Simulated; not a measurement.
# BaAlGeH: one contact scaled

One table from this session's results is given with a row withheld; the runs are named, their logs left out.

Program: an electronic-structure code. Level of theory: DFT PBE, with the methods named in each step. These are calculated values, not measurements.

## The starting structure

The structure is trigonal, space group P3m1 (No. 156). The conventional cell has a = 4.382 Å, b = 4.382 Å, c = 5.250 Å, α = 90.00°, β = 90.00°, γ = 120.00°. Ba (site symmetry 3m) has 3 H at 2.62 Å in its first shell of neighbours. Al (site symmetry 3m) is surrounded by 1 H at 1.74 Å. Ge (site symmetry 3m) is surrounded by 3 Al at 2.57 Å. Around H (site symmetry 3m) lie 1 Al at 1.74 Å.

Structure file:

```
Ba Al Ge H
1.0
     4.38232    0.00000    0.00000
    -2.19116    3.79520    0.00000
     0.00000    0.00000    5.25005
Ba Al Ge H
1 1 1 1
Direct
  0.33333 0.66667 0.09902
  0.00000 0.00000 0.64135
  0.66667 0.33333 0.55274
  0.00000 0.00000 0.97289
```

Atoms are numbered in the order of the input: Ba1, Al2, Ge3, H4.

The first run:

File input.yaml:

```yaml
crystal:
  lattice:
    - [4.3823160144, 0.0, 0.0]
    - [-2.1911580072, 3.7951969959, 0.0]
    - [0.0, 0.0, 5.250054]
  atoms:
    - { symbol: Ba, position: [0.3333333333, 0.6666666667, 0.099017] }
    - { symbol: Al, position: [0.0, 0.0, 0.641351] }
    - { symbol: Ge, position: [0.6666666667, 0.3333333333, 0.552739] }
    - { symbol: H, position: [0.0, 0.0, 0.972894] }
kpoints:
  mp_grid: { grid: [5, 5, 4] }
scf:
  occupations: { method: fermi_dirac, width: 0.03 }
hamiltonian:
  xc: pbe
  pseudopotentials: { kind: all_electron, lapw: { basis_error: 0.001 } }
output:
  forces: true
  stress: true
  eigenvalues: true
  populations: true
```

On the command line:

```sh
dft run input.yaml --threads 1 --pin off --max-ram 3072MiB --backend cpu --events-out ev --progress --plain --runs-dir out
```

Steps of the session up to this table: The bond as given, LAPW; Shortest bond scaled by 1, crystal datasets; Shortest bond scaled by 0.95, LAPW; Shortest bond scaled by 0.9, LAPW; Shortest bond scaled by 0.9, norm-conserving; Shortest bond scaled by 0.75, LAPW; Shortest bond scaled by 0.7, LAPW; Shortest bond scaled by 0.7, norm-conserving.

One of the session's tables, all rows but one given; the rest of the session is left out.

| method | length (Å) | force along the bond (eV/Å) | pressure (GPa) | gap on the k mesh (eV) | largest force (eV/Å) |
| --- | --- | --- | --- | --- | --- |
| LAPW | 1.218 | 11.571 | 7.27 | 0.81 | 11.955 |
| LAPW | 1.305 | 7.652 | 4.93 | 0.83 | 7.963 |
| LAPW | 1.567 | 1.548 | 0.81 | 0.87 | 1.667 |
| LAPW | 1.654 | 0.615 | 0.11 | 0.88 | 0.680 |
| LAPW | 1.741 | -0.005 | -0.37 | 0.90 | 0.038 |
| PAW | 1.218 | 11.648 | 7.34 | 0.80 | 12.034 |
| PAW | 1.305 | 7.672 | 4.95 | 0.83 | 7.984 |
| PAW | 1.567 | 1.553 | 0.82 | 0.87 | 1.673 |
| PAW | 1.654 | 0.620 | 0.11 | 0.88 | 0.685 |
| PAW | 1.741 | -0.001 | -0.37 | 0.90 | 0.038 |
| PAW (cutoff 600 eV) | 1.218 | 11.644 | 7.34 | 0.80 | 12.030 |
| crystal datasets | 1.741 | -0.005 | -0.37 | 0.90 | 0.038 |
| norm-conserving | 1.218 | 11.538 | 7.23 | 0.80 | 11.918 |
| norm-conserving | 1.567 | ? | ? | ? | ? |

**Question.** Estimate the row for norm-conserving, 1.567.

The run gave: force along the bond (eV/Å): 1.552; pressure (GPa): 0.82; gap on the k mesh (eV): 0.87; largest force (eV/Å): 1.670. In the column «force along the bond (eV/Å)» it lies between LAPW, 1.567 (1.548) and PAW, 1.567 (1.553).

Caveats from the session: Rows by PAW come from runs of the same series that aren't printed here. Warnings in the runs' records: gradients without spin orbit, crystal datasets made.

Timing: 14 timed runs behind this (inputs of 4 atoms) took 4.2 to 96 s of wall time each (median 15 s), on one thread of Intel Xeon Platinum 8259CL (Skylake/Cascade Lake). The hosts were shared, and the program was a development build.
